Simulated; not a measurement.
# CuPt: the effect of functional

The system is CuPt.

```
Pt Cu
1.0
     1.34389    0.77589    4.18709
    -1.34389    0.77589    4.18709
     0.00000   -1.55179    4.18709
Pt Cu
1 1
Cartesian
  0.0000 0.0000 6.2806
  0.0000 0.0000 0.0000
```

The cell comes from a database or a generator and needn't be the stable form of this composition.

The cell isn't the ideal one: volume scaled by 0.96.

Alike in all runs:

```yaml
Program: an electronic-structure code
Task: single point
Potentials_or_basis: all-electron LAPW, scalar-relativistic
Cutoff: 297 eV (chosen from the basis error)
Basis_error_allowed: 0.001 eV/atom
k_mesh: 11 × 11 × 11
Occupations: fermi-dirac, width 0.05 eV
Spin: no spin polarisation
```

```csv
functional,pressure (GPa)
LDA,-0.6
PBEsol,5.6
r2SCAN,?
```

Task: What does the run with functional r2SCAN give?

Result: Pressure 9.4 GPa.

Wall time of the runs with 2 atoms in the input: PBEsol single point, 50 s; LDA single point, 64 s; r2SCAN single point, 67 s. They ran on one thread of Intel Xeon at 2.7 GHz. This isn't a like-for-like benchmark. The hosts were shared with other jobs. The program was a development build.
